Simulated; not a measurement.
# YAs: energy less free atoms and pressure against volume scale

Periodic Kohn-Sham DFT of a crystal at fixed atoms, scaled to volume_scale times the given cell; pressure positive in compression, energy less spherical unpolarised free atoms, largest_vzz the field gradient of largest size among the nuclei. The results are calculated, by an electronic-structure code.

The cell before it is scaled or strained (space group Fm-3m, No. 225):
```
YAs
1.0
      0.0000     2.8930     2.8930
      2.8930     0.0000     2.8930
      2.8930     2.8930     0.0000
Y As
1 1
Direct
  0.00000 0.00000 0.00000
  0.50000 0.50000 0.50000
```

Settings of every row: method all-electron LAPW; functional PBE; relativity scalar; k mesh 10x10x10; filling fermi-dirac; smearing width 0.05 eV; basis error target 1 meV/atom; nucleus gaussian.

Atom start moment: 0 on all atoms.

| row | volume scale | V (Å³/atom) | energy less free atoms (eV/atom) | pressure (GPa) |
| --- | --- | --- | --- | --- |
| 1 | 0.9405 | 22.772 | -6.1555 | 7.314 |
| 2 | 0.97 | 23.486 | -6.1812 | 4.285 |
| 3 | 1 | 24.213 | -6.1944 | 1.624 |
| 4 | 1.03 | 24.939 | ? | ? |
| 5 | 1.06 | 25.666 | -6.1887 | -2.674 |

Question: what energy less free atoms and pressure should row 4 give?

Worked fit of energy less free atoms. Take u = (V_r/V)^(2/3) − 1 with V_r = 23.849 Å³ an atom, which is twice the finite (Eulerian) strain; such expansions in the strain, on which the Birch-Murnaghan equation of state is built, carry the rest volume and the bulk modulus. The shown rows have u = 0.03129, 0.01028, -0.01005, -0.04777. Least squares give energy less free atoms = −6.1893 + 0.6476 × u + 13.821 × u² eV/atom; a straight line predicts inner rows, each left out in turn, worse (root mean square 0.014 against 3.4e-05 eV/atom). All shown rows lie on it to the printed digit. Its lowest point lies at u = -0.0234, or V = 24.71 Å³ an atom, and the curvature there gives the bulk modulus at fixed shape and fractions, B = (4/9)(1 + u)² E″(u)/V = 76 GPa. The withheld row has u = -0.02935, so the fit gives −6.1893 + 0.6476 × (-0.02935) + 13.821 × (-0.02935)² = -6.1964 eV/atom.

The calculation gave -6.1964 eV/atom. The fit meets it to the printed digit.

Worked fit of pressure. Take u = (V_r/V)^(2/3) − 1 with V_r = 23.849 Å³ an atom, which is twice the finite (Eulerian) strain; such expansions in the strain, on which the Birch-Murnaghan equation of state is built, carry the rest volume and the bulk modulus. The shown rows have u = 0.03129, 0.01028, -0.01005, -0.04777. Least squares give pressure = 2.9088 + 131.278 × u + 301.99 × u² GPa; a straight line predicts inner rows, each left out in turn, worse (root mean square 0.3 against 0.011 GPa). The rows lie off it by 0.002, -0.005, 0.004, -0.001 (root mean square 0.0034 GPa). The pressure vanishes at u = -0.0234, or V = 24.71 Å³ an atom, and there the bulk modulus at fixed shape and fractions is B = −V dP/dV = (2/3)(1 + u) dP/du = 76.3 GPa. The withheld row has u = -0.02935, so the fit gives 2.9088 + 131.278 × (-0.02935) + 301.99 × (-0.02935)² = -0.684 GPa.

The calculation gave -0.679 GPa. The fit lies 0.005 GPa (0.05 % of the column's range) below it; its largest miss of a shown row is 0.005 GPa.

Cost: 5 timed runs behind this (inputs of 2 atoms) needed 8.1 to 12 s of wall time each (median 8.2 s), on one thread (processor not recorded). The program was a development build.
